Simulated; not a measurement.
# ScGa$_{3}$: experiment and calculation

**The experiment to reproduce.**

From “Type-I superconductivity in ScGa3 and LuGa3 single crystals”, 2012, arxiv:1205.6836, for a powder of ScGa3: lattice constant a 4.0919 Å.

How close the calculation comes is told at the end.

Method: DFT PBE, scalar-relativistic, plane waves, PAW.

Plane waves to 420 eV, a k mesh through Γ of 12×12×12 on the computed 4-atom cell and Gaussian smearing (0.10 eV); no spin polarisation.

Relaxed structure:

```cif
data_structure
_symmetry_space_group_name_H-M 'Pm-3m'
_symmetry_Int_Tables_number 221
_cell_length_a 4.1192
_cell_length_b 4.1192
_cell_length_c 4.1192
_cell_angle_alpha 90.000
_cell_angle_beta 90.000
_cell_angle_gamma 90.000
_cell_volume 69.90
loop_
_atom_site_label
_atom_site_type_symbol
_atom_site_symmetry_multiplicity
_atom_site_Wyckoff_symbol
_atom_site_fract_x
_atom_site_fract_y
_atom_site_fract_z
_atom_site_occupancy
Sc1 Sc 1 a 0.00000 0.00000 0.00000 1
Ga1 Ga 3 c 0.00000 0.50000 0.50000 1
```

| Property | Result |
| --- | --- |
| Space group | Pm-3m (No. 221) |
| Volume per atom | 117.9 bohr³ |
| Formation energy from the elements' standard states (uncorrected) | -0.495 eV/atom |
| Kohn–Sham band gap | none (metal) |
| Density of states at the Fermi level | 2.0 states/eV per cell |
| Orbital (Löwdin) character within 0.5 eV of the Fermi level | Ga 4p 43 %, Sc 3d 37 %, Ga 4s 17 % |
| Bader charge by site (e) | Sc (1 in the cell) 1.31, Ga (3 in the cell) -0.44 |

Against the measured lattice constant a of ScGa3, 4.0919 Å (powder; “Type-I superconductivity in ScGa3 and LuGa3 single crystals”, 2012, arxiv:1205.6836), the calculated 4.119 Å is off by +0.7 %. The calculation is for 0 K without zero-point motion.

It was relaxed from a cell as deposited in COD. Löwdin shares on free-atom orbitals overweight diffuse shells.

Wall times with 4 atoms in the input, where recorded: PBE single point, 32 s; PBE cell relaxation, 50 s. They ran on one thread of AMD EPYC 7R43 (Zen 3). Launch command: `dft run input.yaml --threads 1 --pin off --max-ram 2560MiB --backend cpu --events-out ev --progress --plain --runs-dir out`. Each time covers all that its run computed. The hosts were shared, and the program was a development build.
